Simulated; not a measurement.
Crystal: LiO.

```
O Li
1.0
     2.67161    0.00000    0.00000
     0.00000    2.67161    0.00000
     0.00000    0.00000    2.13188
O Li
1 1
Direct
  0.50000 0.50000 0.50000
  0.00000 0.00000 0.00000
```

The cell comes from a database or a generator and needn't be the stable form of this composition.

* Program: an electronic-structure code
* Task: relaxation of cell and atoms
* Functional: PBE0
* Potentials or basis: built-in PAW
* Cutoff: 420 eV (not typed: the program's choice for these potentials)
* k mesh: 5 × 5 × 6
* Occupations: fermi-dirac, width 0.05 eV
* Spin: no spin polarisation

At the start: volume 7.61 Å³/atom.

Problem. How do energy, volume and symmetry change on relaxing?

Solution. It ends after 9 steps and the volume is 7.04 Å³/atom (-7.5 %); space group P4/mmm (No. 123, to 0.05 Å).

The path:
```tsv
step	energy change (eV)	largest force (eV/Å)	volume (Å³)
1	0.0000	0.0000	15.22
2	-0.1208	0.0000	15.01
3	-0.1516	0.0000	14.40
4	-0.1592	0.0000	14.27
5	-0.1610	0.0000	14.09
6	-0.1610	0.0000	14.09
7	-0.1603	0.0000	14.09
8	-0.1604	0.0000	14.07
9	-0.1603	0.0000	14.07
```

Final structure:
```
O Li
1.0
     2.69522    0.00000    0.00000
     0.00000    2.69522    0.00000
     0.00000    0.00000    1.93719
O Li
1 1
Direct
  0.50000 0.50000 0.50000
  0.00000 0.00000 0.00000
```

Caveat: the k mesh is coarse (spacing up to 0.49 Å⁻¹), so the values aren't converged, least of all with exact exchange; the plane-wave basis is chosen anew once the cell has moved, so the energies of steps on either side of that aren't comparable; the pressure holds a Pulay correction of +0.7 GPa for the finite cutoff; the PAW data sets come from PBE, with cores solved anew for the run's functional, which leaves a small shift of forces and pressure.

Cost: the PBE0 cell relaxation behind this (2 atoms in its input) took 43 s of wall time on one NVIDIA H100 GPU, with 2 threads of AMD EPYC 7R13 (Zen 3). The host was shared, so the time is rough. The program was a development build.
